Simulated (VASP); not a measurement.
# Zn23HO24 (a cell with a defect) in VASP: further runs

The runs below take Zn23HO24 (a cell with a defect) through relaxation of the atoms, with PBE.

Everything below comes from runs of VASP 6.6.1. Logs are shortened: lines on timing, memory, paths and dates and some standing lists are left out, and cuts for length are marked.

## Step 1: Starting point

The cell holds a defect, 48 atoms: a = 8.444 Å, b = 8.444 Å, c = 8.444 Å, α = 84.78°, β = 84.78°, γ = 84.78°.

## Step 2: Relaxation of the atoms, PBE, collinear spin, ferromagnetic start

Input file INCAR:

```
ALGO     = Normal         # electronic algorithm
AMIX     = 0.2          
AMIX_MAG = 0.8          
BMIX     = 1E-4         
BMIX_MAG = 1E-4         
EDIFF    = 1E-6           # SCF threshold, eV
EDIFFG   = -0.025         # ionic threshold
ENCUT    = 450            # plane-wave cutoff, eV
GGA      = PE             # functional
IBRION   = 2              # ionic algorithm
ICORELEVEL= 1            
ISIF     = 2              # what is computed and relaxed
ISMEAR   = 0              # smearing method
ISPIN    = 2              # spin polarisation
ISYM     = 0            
KPAR     = 4            
LASPH    = T              # aspherical terms in the spheres
LCHARG   = F              # write CHGCAR
LORBIT   = 11             # projections on sites
LREAL    = Auto         
LWAVE    = F              # write WAVECAR
MAGMOM   = 0 0 0 0 0 0 0 0 0 0 0 0 0 0 0 0 0 0 0 0 0 0 0 0 0 0 0 0 0 0 0 0 0 0 0 0 0 0 0 0 0 0 0 0 0 0 0 2 # initial moments
NCORE    = 2            
NELECT   = 422.0        
NELM     = 150            # most SCF steps
NSW      = 70             # ionic steps
PREC     = Normal         # precision mode
SIGMA    = 0.01           # smearing width, eV
```

Input file KPOINTS:

```
k-points
0
Monkhorst-Pack
  2 2 2
```

Input file POSCAR:

```
Zn23HO24
1.0
    3.2865000000     -5.6923860000      5.3003900000
    3.2865020000      5.6923860000      5.3003900000
   -6.5730020000      0.0000000000      5.3003900000
Zn O H
23 24 1
Direct
    0.8332755000      0.6666090000      0.9999425000
    0.1666088300      0.4999423300      0.8332758300
    0.6666088300      0.4999423300      0.3332758300
    0.9999421700      0.3332756700      0.1666091700
    0.3332755000      0.6666090000      0.4999425000
    0.6666088300      0.9999423300      0.8332758300
    0.9999421700      0.8332756700      0.6666091700
    0.3332755000      0.1666090000      0.9999425000
    0.4999421700      0.8332756700      0.1666091700
    0.8332755000      0.1666090000      0.4999425000
    0.1666088300      0.9999423300      0.3332758300
    0.8332758300      0.4999423300      0.6666088300
    0.1666091700      0.8332756700      0.9999421700
    0.4999425000      0.6666090000      0.8332755000
    0.9999425000      0.6666090000      0.3332755000
    0.3332758300      0.4999423300      0.1666088300
    0.6666091700      0.8332756700      0.4999421700
    0.9999425000      0.1666090000      0.8332755000
    0.3332758300      0.9999423300      0.6666088300
    0.6666091700      0.3332756700      0.9999421700
    0.8332758300      0.9999423300      0.1666088300
    0.1666091700      0.3332756700      0.4999421700
    0.4999425000      0.1666090000      0.3332755000
    0.6263945000      0.2930610000      0.4597275000
    0.9597278300      0.6263943300      0.7930608300
    0.2930611700      0.4597276700      0.6263941700
    0.7930611700      0.4597276700      0.1263941700
    0.1263945000      0.2930610000      0.9597275000
    0.4597278300      0.6263943300      0.2930608300
    0.7930611700      0.9597276700      0.6263941700
    0.1263945000      0.7930610000      0.4597275000
    0.4597278300      0.1263943300      0.7930608300
    0.6263945000      0.7930610000      0.9597275000
    0.9597278300      0.1263943300      0.2930608300
    0.2930611700      0.9597276700      0.1263941700
    0.6263941700      0.4597276700      0.7930611700
    0.9597275000      0.7930610000      0.1263945000
    0.2930608300      0.6263943300      0.9597278300
    0.7930608300      0.6263943300      0.4597278300
    0.1263941700      0.4597276700      0.2930611700
    0.4597275000      0.7930610000      0.6263945000
    0.7930608300      0.1263943300      0.9597278300
    0.1263941700      0.9597276700      0.7930611700
    0.4597275000      0.2930610000      0.1263945000
    0.6263941700      0.9597276700      0.2930611700
    0.9597275000      0.2930610000      0.6263945000
    0.2930608300      0.1263943300      0.4597278300
    0.3847339600      0.3949132100      0.6615813200
```

Potentials or basis: VASP PAW PBE potentials, release 64 (Zn, O, H).

Run with:

```console
$ cat potpaw_PBE.64/Zn/POTCAR potpaw_PBE.64/O/POTCAR potpaw_PBE.64/H/POTCAR > POTCAR
$ mpirun -np 8 vasp_std > vasp.out
```

OUTCAR:

```text
AMIX = 0.2
   AMIX_MAG = 0.8
   EDIFF = 1E-6
   EDIFFG = -0.025
   ENCUT = 450
   GGA = PE
   IBRION = 2
   ISIF = 2
   ISMEAR = 0
   ISPIN = 2
   ISYM = 0
   LASPH = T
   LORBIT = 11
   LREAL = Auto
   NELECT = 422.0
   NELM = 150
   NSW = 70
   PREC = Normal

 ion  position               nearest neighbor table
   1  0.833  0.667  1.000-  33 2.00  27 2.00  25 2.00  37 2.01
   2  0.167  0.500  0.833-  25 2.00  28 2.00  26 2.00  38 2.01
   3  0.667  0.500  0.333-  29 2.00  24 2.00  27 2.00  39 2.01
   4  1.000  0.333  0.167-  27 2.00  34 2.00  28 2.00  40 2.01
   5  0.333  0.667  0.500-  31 2.00  26 2.00  29 2.00  41 2.01
   6  0.667  1.000  0.833-  32 2.00  33 2.00  30 2.00  42 2.01
[... 26 lines left out ...]
  33  0.626  0.793  0.960-   1 2.00   6 2.00   9 2.00  14 2.01
  34  0.960  0.126  0.293-  11 2.00   4 2.00  10 2.00  21 2.01
  35  0.293  0.960  0.126-   9 2.00   8 2.00  11 2.00  13 2.01
  36  0.626  0.460  0.793-  14 2.00  20 2.00  12 2.00
  37  0.960  0.793  0.126-  21 2.00  15 2.00  13 2.00   1 2.01
  38  0.293  0.626  0.960-  13 2.00  16 2.00  14 2.00   2 2.01
  39  0.793  0.626  0.460-  17 2.00  12 2.00  15 2.00   3 2.01
  40  0.126  0.460  0.293-  15 2.00  22 2.00  16 2.00   4 2.01
  41  0.460  0.793  0.626-  19 2.00  14 2.00  17 2.00   5 2.01
  42  0.793  0.126  0.960-  20 2.00  21 2.00  18 2.00   6 2.01
  43  0.126  0.960  0.793-  18 2.00  13 2.00  19 2.00   7 2.01
  44  0.460  0.293  0.126-  16 2.00  23 2.00  20 2.00   8 2.01
  45  0.626  0.960  0.293-  23 2.00  17 2.00  21 2.00   9 2.01
  46  0.960  0.293  0.626-  12 2.00  18 2.00  22 2.00  10 2.01
  47  0.293  0.126  0.460-  22 2.00  19 2.00  23 2.00  11 2.01
  48  0.385  0.395  0.662-  26 0.96

IMPORTANT INFORMATION: All symmetrisations will be switched off!
NOSYMM: (Re-)initialisation of all symmetry stuff for point group C_1.

----------------------------------------------------------------------------------------

                                     Primitive cell

  volume of cell :     594.9592

  direct lattice vectors                    reciprocal lattice vectors
     3.286500000 -5.692386000  5.300390000     0.050712495 -0.087836638  0.062888454
     3.286502000  5.692386000  5.300390000     0.050712495  0.087836621  0.062888454
    -6.573002000  0.000000000  5.300390000    -0.101424991  0.000000018  0.062888454

  length of vectors
     8.443842418  8.443843196  8.443843286     0.119339808  0.119339795  0.119339794

  position of ions in fractional coordinates (direct lattice)
     0.833275500  0.666609000  0.999942500
     0.166608830  0.499942330  0.833275830
     0.666608830  0.499942330  0.333275830
     0.999942170  0.333275670  0.166609170
     0.333275500  0.666609000  0.499942500
     0.666608830  0.999942330  0.833275830
[... 40 lines left out ...]
     0.293060830  0.126394330  0.459727830
     0.384733960  0.394913210  0.661581320

  ion indices of the primitive-cell ions
   primitive index   ion index
                 1           1
                 2           2
                 3           3
                 4           4
                 5           5
                 6           6
[... 40 lines left out ...]
                47          47
                48          48

----------------------------------------------------------------------------------------

 KPOINTS: k-points

Automatic generation of k-mesh.
 Grid dimensions read from file:
 generate k-points for:    2    2    2

 Generating k-lattice:

  Cartesian coordinates                     Fractional coordinates (reciprocal lattice)
     0.025356248 -0.043918319  0.031444227     0.500000000  0.000000000  0.000000000
     0.025356248  0.043918310  0.031444227     0.000000000  0.500000000  0.000000000
    -0.050712495  0.000000009  0.031444227    -0.000000000 -0.000000000  0.500000000

  Length of vectors
     0.059669904  0.059669898  0.059669897

[... 45 lines left out ...]
   EMIN   =  10.00;   EMAX   =-10.00  energy-range for DOS
   EFERMI =   0.00;   METHOD = LEGACY
[... 39 lines left out ...]
  in kB        9.3855227      1.9847603      8.3453060     -0.8378592      2.8442737     -0.2826346
  external PRESSURE =       6.5718630 kB  Pullay stress =       0.0000000 kB
[... 231 lines left out ...]
  FREE ENERGIE OF THE ION-ELECTRON SYSTEM (eV)
  ---------------------------------------------------
  free  energy   TOTEN  =      -212.9506506267 eV

  energy  without entropy=     -212.9506506267  energy(sigma->0) =     -212.95065063

[... ionic steps 4 to 24 ...]

--------------------------------------- Ionic step       25  -------------------------------------------

 number of electron     421.9999892 magnetization      -0.0000000

 number of electron     421.9999892 magnetization       0.0000000
[... 165 lines left out ...]
 number of electron     421.9999899 magnetization      -0.0000000

 number of electron     421.9999899 magnetization       0.0000000

 Free energy of the ion-electron system (eV)
  ---------------------------------------------------
  ext. energy  EPLUGINS =         0.00000000
  ---------------------------------------------------
  free energy    TOTEN  =      -213.19552586 eV

  energy without entropy =     -213.19552586  energy(sigma->0) =     -213.19552586

 the core state eigenenergies are
   1-  1s  -9517.5979  2s  -1151.1131  2p   -996.7570  3s   -122.6721  3p    -76.8670

   2-  1s  -9517.8802  2s  -1151.3981  2p   -997.0416  3s   -122.9595  3p    -77.1546

   3-  1s  -9517.4055  2s  -1150.9338  2p   -996.5763  3s   -122.4907  3p    -76.6854
[... 63 lines left out ...]
  46-  1s   -504.2297
  47-  1s   -504.2074
  48-

 E-fermi :   0.8715     XC(G=0): -10.5782

 val. band max:        0.7784565657   @ k =   0.2500   0.2500   0.2500
 cond. band min:       2.6340827197   @ k =   0.2500   0.2500   0.2500
 fundamental gap:      1.8556261539
 Fermi energy:         0.8714507645

 spin component 1

 k-point     1 :       0.2500    0.2500    0.2500
  band No.  band energies     occupation
      1     -18.5311      1.00000
      2     -16.9784      1.00000
      3     -16.7735      1.00000
      4     -16.7117      1.00000
      5     -16.6861      1.00000
      6     -16.6142      1.00000
[... 208 lines left out ...]
    215       4.6130      0.00000
    216       5.2492      0.00000

 Fermi energy:         0.8714507645

 spin component 2

 k-point     1 :       0.2500    0.2500    0.2500
  band No.  band energies     occupation
      1     -18.5311      1.00000
      2     -16.9784      1.00000
      3     -16.7735      1.00000
      4     -16.7117      1.00000
      5     -16.6861      1.00000
      6     -16.6142      1.00000
[... 893 lines left out ...]
    222       6.5057      0.00000
    223       6.5399      0.00000
 [bands above 223 left out]

------------------------ aborting loop because EDIFF is reached ----------------------------------------

  FORCE on cell =-STRESS in cart. coord.  units (eV):
  Direction    XX          YY          ZZ          XY          YZ          ZX
  --------------------------------------------------------------------------------------
  -------------------------------------------------------------------------------------
  Total        4.0144077      3.1330413      3.9993967     -0.0153047      0.4927348     -0.0904983
  in kB       10.8104773      8.4370286     10.7700541     -0.0412144      1.3268953     -0.2437048
  external PRESSURE =      10.0058533 kB  Pullay stress =       0.0000000 kB
[... 63 lines left out ...]
  FREE ENERGIE OF THE ION-ELECTRON SYSTEM (eV)
  ---------------------------------------------------
  free  energy   TOTEN  =      -213.1955258552 eV

  energy  without entropy=     -213.1955258552  energy(sigma->0) =     -213.19552586

 reached required accuracy - stopping structural energy minimisation

 total charge

# of ion       s       p       d       tot
------------------------------------------
    1        0.449   0.451   9.891  10.791
    2        0.450   0.455   9.892  10.797
    3        0.458   0.470   9.896  10.823
    4        0.451   0.457   9.891  10.800
    5        0.451   0.456   9.893  10.800
    6        0.455   0.464   9.894  10.813
[... 40 lines left out ...]
   47        1.560   3.447   0.000   5.007
   48        0.584   0.114   0.000   0.698
--------------------------------------------------
tot         48.469  93.434 227.543 369.446

 magnetization (x)

# of ion       s       p       d       tot
------------------------------------------
    1        0.000  -0.000  -0.000  -0.000
    2       -0.000  -0.000  -0.000  -0.000
    3       -0.000   0.000  -0.000  -0.000
    4        0.000  -0.000   0.000   0.000
    5       -0.000   0.000   0.000   0.000
    6       -0.000  -0.000  -0.000  -0.000
[... 40 lines left out ...]
   47       -0.000   0.000   0.000  -0.000
   48        0.000  -0.000   0.000   0.000
--------------------------------------------------
tot          0.000   0.000   0.000   0.000
```

It took 31 min on 8 MPI ranks of Intel Xeon Platinum 8559C (Emerald Rapids), shared host; peak memory 0.56 GiB.

What came out:

| Quantity | Value |
| --- | --- |
| Free energy | -213.1955 eV |
| Energy gained by relaxing | 12.6 meV/atom |
| Ionic steps | 27 |
| Largest force after relaxing | 0.022 eV/Å |
| Net moment | 0.00 μB per cell |
| Valence electrons inside the program's atomic spheres | Zn 10.79, 10.80, 10.82, 10.81, 10.83; O 5.00, 5.11, 5.01; H 0.70 |

Forces on the atoms (eV/Å):
```
Zn  -0.001  0.000 -0.006
Zn   0.016 -0.013 -0.007
Zn  -0.007  0.002 -0.003
Zn   0.013 -0.006 -0.005
Zn  -0.006 -0.009 -0.004
Zn  -0.006 -0.007  0.000
Zn   0.000  0.006 -0.004
Zn  -0.003 -0.009 -0.003
Zn  -0.005 -0.003  0.006
Zn   0.002  0.000 -0.007
Zn   0.004  0.007  0.000
Zn  -0.002 -0.005  0.012
Zn   0.001 -0.004 -0.005
Zn   0.007 -0.006  0.006
Zn  -0.001  0.000 -0.005
Zn  -0.001  0.003  0.003
Zn   0.002  0.014  0.002
Zn  -0.003  0.003 -0.002
Zn  -0.006  0.000  0.008
Zn   0.000 -0.004  0.011
Zn  -0.005  0.010 -0.006
Zn  -0.002  0.000  0.009
Zn  -0.001 -0.002  0.001
O   -0.018  0.003  0.010
O    0.004  0.005  0.008
O    0.014 -0.008 -0.003
O   -0.009 -0.003  0.000
O    0.006 -0.006 -0.005
O    0.004  0.007 -0.005
O   -0.005  0.000 -0.002
O    0.005  0.013  0.001
O    0.004  0.005  0.007
O    0.001 -0.003  0.005
O    0.003  0.002 -0.002
O    0.002  0.002 -0.002
O    0.001 -0.002  0.004
O    0.000  0.001 -0.002
O    0.002 -0.002 -0.002
O   -0.002  0.006 -0.004
O   -0.003  0.003 -0.009
O    0.004  0.002  0.002
O    0.000  0.005  0.004
O   -0.005  0.002 -0.001
O    0.002 -0.004  0.004
O   -0.001  0.001  0.005
O   -0.003 -0.003 -0.005
O    0.001  0.004 -0.004
H   -0.003 -0.007 -0.006
```

The path:
| step | energy change (eV) | largest force (eV/Å) | pressure (GPa) |
| --- | --- | --- | --- |
| 1 | 0.0000 | 1.7701 | 0.66 |
| 2 | -0.3065 | 3.4592 | 0.53 |
| 3 | -0.3579 | 2.5717 | 0.49 |
| 4 | -0.3879 | 2.7820 | 1.37 |
| 5 | -0.5333 | 0.2652 | 0.89 |
| 6 | -0.5596 | 0.5162 | 0.91 |
| 7 | -0.5611 | 0.6728 | 0.92 |
| 8 | -0.5708 | 0.3129 | 0.86 |
| 9 | -0.5710 | 0.2389 | 0.87 |
| 10 | -0.5778 | 0.2047 | 0.89 |
| 11 | -0.5871 | 0.1134 | 0.97 |
| 12 | -0.5900 | 0.1568 | 0.98 |
| 13 | -0.5913 | 0.3713 | 1.00 |
| 14 | -0.5925 | 0.2966 | 1.00 |
| 15 | -0.5949 | 0.0879 | 0.99 |
| 16 | -0.5941 | 0.3269 | 0.96 |
| 17 | -0.5954 | 0.1124 | 0.97 |
| 18 | -0.5962 | 0.0989 | 0.97 |
| 19 | -0.5979 | 0.0669 | 0.98 |
| 20 | -0.5991 | 0.0619 | 0.99 |
| 21 | -0.6000 | 0.0561 | 0.99 |
| 22 | -0.6012 | 0.1113 | 1.00 |
| 23 | -0.6014 | 0.2068 | 1.02 |
| 24 | -0.6016 | 0.1006 | 1.01 |
| 25 | -0.6023 | 0.0391 | 1.01 |
| 26 | -0.6024 | 0.0274 | 1.01 |
| 27 | -0.6028 | 0.0218 | 1.00 |

Final structure:
```
CELL_PARAMETERS angstrom
3.28650 -5.69239 5.30039
3.28650 5.69239 5.30039
-6.57300 0.00000 5.30039
ATOMIC_POSITIONS crystal
Zn 0.83112 0.66497 0.99509
Zn 0.16414 0.49884 0.84214
Zn 0.66733 0.49678 0.33459
Zn 0.99611 0.33038 0.16951
Zn 0.33850 0.67105 0.49585
Zn 0.66125 0.00940 0.83069
Zn 0.99961 0.83235 0.66641
Zn 0.33591 0.16593 0.99815
Zn 0.50072 0.83560 0.16409
Zn 0.82480 0.17057 0.50281
Zn 0.16591 0.99618 0.33461
Zn 0.82449 0.49669 0.66717
Zn 0.16562 0.83570 0.99902
Zn 0.50229 0.66814 0.83399
Zn 0.99859 0.66509 0.33108
Zn 0.33497 0.49898 0.16607
Zn 0.66745 0.83370 0.50134
Zn 0.99886 0.16638 0.83417
Zn 0.33669 0.00472 0.66976
Zn 0.66214 0.33586 0.99529
Zn 0.83186 0.99980 0.16753
Zn 0.16428 0.32502 0.49598
Zn 0.50275 0.16978 0.33809
O 0.63092 0.29385 0.44954
O 0.96393 0.62429 0.78993
O 0.29432 0.45727 0.62702
O 0.79525 0.46098 0.12562
O 0.12512 0.29185 0.96267
O 0.46059 0.62723 0.29102
O 0.79419 0.95958 0.62737
O 0.12750 0.78731 0.46040
O 0.45456 0.11935 0.79988
O 0.62854 0.79815 0.95993
O 0.96048 0.12322 0.29613
O 0.29096 0.95784 0.12882
O 0.63114 0.47153 0.80227
O 0.95897 0.79240 0.12503
O 0.29240 0.62801 0.96038
O 0.79393 0.62762 0.45918
O 0.12756 0.45833 0.29396
O 0.45893 0.79336 0.62573
O 0.79340 0.12776 0.96170
O 0.12457 0.95980 0.79169
O 0.45779 0.29222 0.12800
O 0.62565 0.95842 0.29421
O 0.96130 0.29348 0.62689
O 0.29276 0.12260 0.45877
H 0.39670 0.39537 0.64749
```

Caveat: the cell is charged against a uniform background, so pressure and absolute levels hang on convention; the cutoff is under 1.25 times the usual one of these potentials, so pressure, stress and relaxed cells hold a basis-set (Pulay) error.

[end of part 1 of 2]
